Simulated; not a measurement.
**AlH4NF4: a run for the field gradients**

```yaml
crystal:
  lattice:
    - [5.0145875, 0.0, 0.0]
    - [0.0, 5.0145875, 0.0]
    - [0.0, 0.0, 12.61717746]
  atoms:
    - { symbol: Al, position: [0.0, 0.5, 0.5] }
    - { symbol: Al, position: [0.5, 0.0, 0.0] }
    - { symbol: Al, position: [0.5, 0.0, 0.5] }
    - { symbol: Al, position: [0.0, 0.5, 0.0] }
    - { symbol: H, position: [0.66879894, 0.49869912, 0.70338765] }
    - { symbol: H, position: [0.49869912, 0.33120106, 0.20338765] }
    - { symbol: H, position: [0.83120106, 0.99869912, 0.70338765] }
    - { symbol: H, position: [0.99869912, 0.16879894, 0.20338765] }
    - { symbol: H, position: [0.66879894, 0.49869912, 0.29661235] }
    - { symbol: H, position: [0.49869912, 0.33120106, 0.79661235] }
    - { symbol: H, position: [0.83120106, 0.99869912, 0.29661235] }
    - { symbol: H, position: [0.99869912, 0.16879894, 0.79661235] }
    - { symbol: H, position: [0.33120106, 0.50130088, 0.29661235] }
    - { symbol: H, position: [0.50130088, 0.66879894, 0.79661235] }
    - { symbol: H, position: [0.16879894, 0.00130088, 0.29661235] }
    - { symbol: H, position: [0.00130088, 0.83120106, 0.79661235] }
    - { symbol: H, position: [0.33120106, 0.50130088, 0.70338765] }
    - { symbol: H, position: [0.50130088, 0.66879894, 0.20338765] }
    - { symbol: H, position: [0.16879894, 0.00130088, 0.70338765] }
    - { symbol: H, position: [0.00130088, 0.83120106, 0.20338765] }
    - { symbol: "N", position: [0.5, 0.5, 0.75] }
    - { symbol: "N", position: [0.5, 0.5, 0.25] }
    - { symbol: "N", position: [0.0, 0.0, 0.75] }
    - { symbol: "N", position: [0.0, 0.0, 0.25] }
    - { symbol: F, position: [0.0, 0.5, 0.64078048] }
    - { symbol: F, position: [0.5, 0.0, 0.14078048] }
    - { symbol: F, position: [0.5, 0.0, 0.64078048] }
    - { symbol: F, position: [0.0, 0.5, 0.14078048] }
    - { symbol: F, position: [0.0, 0.5, 0.35921952] }
    - { symbol: F, position: [0.5, 0.0, 0.85921952] }
    - { symbol: F, position: [0.5, 0.0, 0.35921952] }
    - { symbol: F, position: [0.0, 0.5, 0.85921952] }
    - { symbol: F, position: [0.19984956, 0.19949768, 0.5] }
    - { symbol: F, position: [0.19949768, 0.80015044, 0.0] }
    - { symbol: F, position: [0.30015044, 0.69949768, 0.5] }
    - { symbol: F, position: [0.69949768, 0.69984956, 0.0] }
    - { symbol: F, position: [0.80015044, 0.80050232, 0.5] }
    - { symbol: F, position: [0.80050232, 0.19984956, 0.0] }
    - { symbol: F, position: [0.69984956, 0.30050232, 0.5] }
    - { symbol: F, position: [0.30050232, 0.30015044, 0.0] }
kpoints:
  mp_grid: { grid: [5, 5, 2] }
scf:
  occupations: { method: fermi_dirac, width: 0.02 }
  max_iter: 1
hamiltonian:
  xc: pbe
  pseudopotentials: { kind: paw }
output:
  forces: true
  stress: true
  populations: true
  efg:
    quadrupole_moments_barn: { Al: 0.1466, H: 0.00285783, "N": 0.02044 }
    contact_densities: true
```

```sh
dft run input.yaml --threads 1 --pin off --max-ram 2560MiB --backend cpu --events-out ev --progress --plain --runs-dir out
```

(1) Does this calculation finish, and if not, why?

Answers

(1) No converged result was reached. The input holds a cap of too few SCF iterations. The program says:

```
Error: did not converge after 1 iterations: dr2 = 9.59e-3 (threshold 1.00e-7), under the density mixer `msr1`, which `scf.mixing.algorithm: auto` chose by the deck's other keys (type `scf.mixing.algorithm: msr1` to keep it); raise `scf.max_iter`, which need not help a stalled SCF, or adjust the mixing (`scf.mixing`) or, under a smearing, its width (`scf.occupations.width`, in either direction: another width is another result) …
```

```
SCF iter   1: F=—  HF=-16908.174183 eV  |F-HF|=—  |Δ(HF+E_count)|=         —  Δρ=2.22e-3  dr2=9.59e-3  ethr=1.77e-3  ⟨swp⟩=11.2  Hψ=16052  notcnv=0
```

Against a sound input the change was `scf.max_iter`: not typed → 1.

With the sound settings the run converges and gives V_zz (10²¹ V/m²) Al -1.91 (η 0.03), H 2.87 (η 0.02), N -0.026 (η 0.00), F25 5.51 (η 0.75), F33 11.33 (η 0.07); a site carries the number of its first atom in the input. At this cell the PBE pressure is 6 GPa, so with PBE the cell would grow if it were relaxed. The entry's cell may itself be off. The largest force is 0.3 eV/Å, so the atoms aren't at the calculated equilibrium and relaxing them would move these values. The lattice is static: at room temperature ammonium may turn and average the couplings of its hydrogen.

Of two timed runs behind this (inputs of 40 atoms; 1 unconverged or failed), the shorter lasted 23 s of wall time and the longer 59 s, on one thread of Arm Neoverse V1. The hosts were shared, and the program was a development build.
